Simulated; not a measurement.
How much do the gradients of BHO₂ depend on the method?

Cell: a computed structure from the Materials Project (it need not be an observed phase).

```cif
data_structure
_symmetry_space_group_name_H-M 'P 1'
_symmetry_Int_Tables_number 1
_cell_length_a 9.5578
_cell_length_b 5.9773
_cell_length_c 7.9396
_cell_angle_alpha 90.000
_cell_angle_beta 90.000
_cell_angle_gamma 90.000
_cell_volume 453.59
loop_
_atom_site_label
_atom_site_type_symbol
_atom_site_fract_x
_atom_site_fract_y
_atom_site_fract_z
_atom_site_occupancy
B1 B 0.66745 0.25000 0.50343 1
B2 B 0.16745 0.25000 0.99657 1
B3 B 0.33255 0.75000 0.49657 1
B4 B 0.83255 0.75000 0.00343 1
B5 B 0.91620 0.25000 0.50122 1
B6 B 0.41620 0.25000 0.99878 1
B7 B 0.08380 0.75000 0.49878 1
B8 B 0.58380 0.75000 0.00122 1
B9 B 0.79051 0.25000 0.24290 1
B10 B 0.29051 0.25000 0.25710 1
B11 B 0.20949 0.75000 0.75710 1
B12 B 0.70949 0.75000 0.74290 1
H13 H 0.95809 0.25000 0.97213 1
H14 H 0.45809 0.25000 0.52787 1
H15 H 0.04191 0.75000 0.02787 1
H16 H 0.54191 0.75000 0.47213 1
H17 H 0.70133 0.25000 0.01664 1
H18 H 0.20133 0.25000 0.48336 1
H19 H 0.29867 0.75000 0.98336 1
H20 H 0.79867 0.75000 0.51664 1
H21 H 0.03963 0.25000 0.70423 1
H22 H 0.53963 0.25000 0.79577 1
H23 H 0.96037 0.75000 0.29577 1
H24 H 0.46037 0.75000 0.20423 1
O25 O 0.54623 0.25000 0.59231 1
O26 O 0.04623 0.25000 0.90769 1
O27 O 0.45377 0.75000 0.40769 1
O28 O 0.95377 0.75000 0.09231 1
O29 O 0.79233 0.25000 0.59109 1
O30 O 0.29233 0.25000 0.90891 1
O31 O 0.20767 0.75000 0.40891 1
O32 O 0.70767 0.75000 0.09109 1
O33 O 0.04244 0.25000 0.57892 1
O34 O 0.54244 0.25000 0.92108 1
O35 O 0.95756 0.75000 0.42108 1
O36 O 0.45756 0.75000 0.07892 1
O37 O 0.66721 0.25000 0.33103 1
O38 O 0.16721 0.25000 0.16897 1
O39 O 0.33279 0.75000 0.66897 1
O40 O 0.83279 0.75000 0.83103 1
O41 O 0.91399 0.25000 0.32897 1
O42 O 0.41399 0.25000 0.17103 1
O43 O 0.08601 0.75000 0.67103 1
O44 O 0.58601 0.75000 0.82897 1
O45 O 0.79432 0.25000 0.07163 1
O46 O 0.29432 0.25000 0.42837 1
O47 O 0.20568 0.75000 0.92837 1
O48 O 0.70568 0.75000 0.57163 1
```

Atom numbers follow the list; atoms alike are taken as one site, whose name carries the number of the first.

First run. Computed with an electronic-structure code: DFT, PBE, plane waves and PAW, scalar-relativistic, 420 eV cutoff, Γ-centred 2×4×3 k-points, Fermi–Dirac smearing 0.02 eV.

| site | atom | V_zz (10²¹ V/m²) | η |
| --- | --- | --- | --- |
| B1 | 1 | 2.43 | 0.22 |
| B5 | 5 | 2.43 | 0.26 |
| B9 | 9 | 2.46 | 0.23 |
| H13 | 13 | 3.30 | 0.08 |
| H17 | 17 | 3.11 | 0.08 |
| H21 | 21 | 2.91 | 0.11 |
| O25 | 25 | 10.25 | 0.46 |
| O29 | 29 | 8.26 | 0.41 |
| O33 | 33 | 8.96 | 0.51 |
| O37 | 37 | 8.56 | 0.68 |
| O41 | 41 | 8.45 | 0.66 |
| O45 | 45 | 9.65 | 0.48 |

Second run. The same atoms and settings, except that the functional is r2SCAN and the cutoff is 500 eV.

(1) What does the second run give?

Results:

(1) 

```csv
site,atom,V_zz,η,change of V_zz
B1,1,2.58,0.21,+0.15
B5,5,2.58,0.25,+0.15
B9,9,2.60,0.22,+0.14
H13,13,3.20,0.08,-0.10
H17,17,3.01,0.08,-0.10
H21,21,2.81,0.11,-0.10
O25,25,10.48,0.45,+0.23
O29,29,8.29,0.39,+0.03
O33,33,9.17,0.50,+0.21
O37,37,8.61,0.68,+0.05
O41,41,8.51,0.65,+0.06
O45,45,9.90,0.47,+0.25
```

The largest change of V_zz is on O45, from 9.65 to 9.90. In per cent, |V_zz| changes by +6 on B, -4 to -3 on H, 0 to +3 on O (all sites that start above 0.5).

For the first run: At this cell the principal stresses reach 6 GPa in size with PBE, which can matter for small gradients. The largest force is 0.5 eV/Å, so the atoms aren't at the calculated equilibrium and relaxing them would move these values.

Timing: of two timed runs behind this (inputs of 48 atoms), the shorter took 1.9 min of wall time and the longer 3.5 min, on one thread of Arm Neoverse V1. Launch command: `dft run input.yaml --threads 1 --pin off --max-ram 3072MiB --backend cpu --events-out ev --progress --plain --runs-dir out`. The hosts were shared, so the times are rough. The program was a development build.
